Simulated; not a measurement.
Crystal: MgAl2S4.

```
CELL_PARAMETERS angstrom
1.85762 1.07250 12.96114
-1.85762 1.07250 12.96114
0.00000 -2.14499 12.96114
ATOMIC_POSITIONS crystal
S 0.70219 0.70219 0.70219
S 0.29781 0.29781 0.29781
S 0.88378 0.88378 0.88378
S 0.11622 0.11622 0.11622
Al 0.75800 0.75800 0.75800
Al 0.24200 0.24200 0.24200
Mg 0.00000 0.00000 0.00000
```

The cell comes from a database or a generator and needn't be the stable form of this composition.

| Item | Value |
| --- | --- |
| Program | unnamed code |
| Task | relaxation of cell and atoms |
| Functional | PBE |
| Dispersion | D3(BJ) |
| Potentials or basis | built-in PAW |
| Cutoff | 420 eV (not typed: the program's choice for these potentials) |
| k mesh | 8 × 8 × 8 |
| Occupations | fermi-dirac, width 0.05 eV |
| Spin | no spin polarisation |

At the start: volume 22.13 Å³/atom.

How do energy, volume and symmetry change on relaxing?

It ends after 8 steps and the volume is 20.23 Å³/atom (-8.6 %); space group R-3m (No. 166, to 0.05 Å).

Step by step:
```
step  energy change (eV)  largest force (eV/Å)  volume (Å³)
   1              0.0000                0.0366       154.93
   2             -0.0640                0.1282       145.62
   3             -0.0663                0.1751       137.51
   4             -0.0846                0.0333       140.54
   5             -0.0855                0.0871       141.54
   6             -0.0860                0.0158       141.57
   7             -0.0860                0.0004       141.63
   8             -0.0852                0.0003       141.63
```

Final structure:
```cif
data_structure
_symmetry_space_group_name_H-M 'P 1'
_symmetry_Int_Tables_number 1
_cell_length_a 12.3145
_cell_length_b 12.3145
_cell_length_c 12.3145
_cell_angle_alpha 17.147
_cell_angle_beta 17.147
_cell_angle_gamma 17.147
_cell_volume 141.63
loop_
_atom_site_label
_atom_site_type_symbol
_atom_site_fract_x
_atom_site_fract_y
_atom_site_fract_z
_atom_site_occupancy
S1 S 0.70430 0.70430 0.70430 1
S2 S 0.29570 0.29570 0.29570 1
S3 S 0.87639 0.87639 0.87639 1
S4 S 0.12361 0.12361 0.12361 1
Al1 Al 0.76361 0.76361 0.76361 1
Al2 Al 0.23639 0.23639 0.23639 1
Mg1 Mg 0.00000 0.00000 0.00000 1
```

Caveat: the plane-wave basis is chosen anew once the cell has moved, so the energies of steps on either side of that aren't comparable.

Run time: the PBE+D3(BJ) cell relaxation behind this (7 atoms in its input) took 24 s on 4 threads of Intel Xeon Platinum 8488C (Sapphire Rapids), with a peak memory of 0.67 GiB. The command was `dft run input.yaml --threads 4 --pin off --max-ram 11264MiB --backend cpu --events-out ev --progress --plain --runs-dir out`. The host was shared with other jobs. The program was a development build.
